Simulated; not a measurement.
Random displacements in SiO2

Theory: DFT r2SCAN, scalar-relativistic, plane waves, PAW. The runs took a 500 eV cutoff, a Γ-centred 6×6×6 mesh and Gaussian smearing (0.05 eV). No spin polarisation. Energies are free energies at this smearing, counted from the undisturbed cell; pressure is positive in compression.

The starting cell (relaxed at this level; this form isn't the usual structure):

```
Si O
1.0
     3.97848    2.29698    2.61617
    -3.97848    2.29698    2.61617
     0.00000   -4.59395    2.61617
Si O
3 6
Direct
  0.71533 0.28467 0.50000
  0.50000 0.71533 0.28467
  0.28467 0.50000 0.71533
  0.30958 0.69042 0.50000
  0.50000 0.30958 0.69042
  0.69042 0.50000 0.30958
  0.00000 0.33396 0.66604
  0.66604 0.00000 0.33396
  0.33396 0.66604 0.00000
```

The atoms are displaced (Å, in the unstrained cell):

```tsv
atom	ux	uy	uz
Si1	-0.250	-0.166	-0.144
Si2	-0.037	-0.448	-0.473
Si3	0.202	0.269	-0.047
O4	-0.432	-0.047	-0.006
O5	0.032	-0.147	-0.268
O6	0.243	0.371	0.030
O7	0.051	0.287	0.509
O8	-0.048	0.007	-0.004
O9	0.239	-0.126	0.403
```

The cell is not strained.

Task: What are the energy change, the stress and the forces?

Result: ΔE = 2852.8 meV/atom; stress (xx, yy, zz, yz, xz, xy; compression positive) (27.95, 72.23, 19.08, -2.05, 16.55, 7.87) GPa; gap on the mesh 0.10 eV.
| atom | Fx (eV/Å) | Fy | Fz |
| --- | --- | --- | --- |
| Si1 | 11.50 | 13.16 | -1.18 |
| Si2 | 5.94 | -26.14 | 16.82 |
| Si3 | 3.15 | 12.87 | 20.38 |
| O4 | 2.62 | 0.28 | 1.12 |
| O5 | 3.41 | -5.59 | 1.58 |
| O6 | -1.41 | -7.05 | -0.14 |
| O7 | -17.38 | -22.80 | -22.43 |
| O8 | -1.61 | -1.41 | 2.80 |
| O9 | -6.20 | 36.68 | -18.95 |

Cost: 1 run of about 1.7 core-minutes, on Arm Neoverse V2 (shared hosts).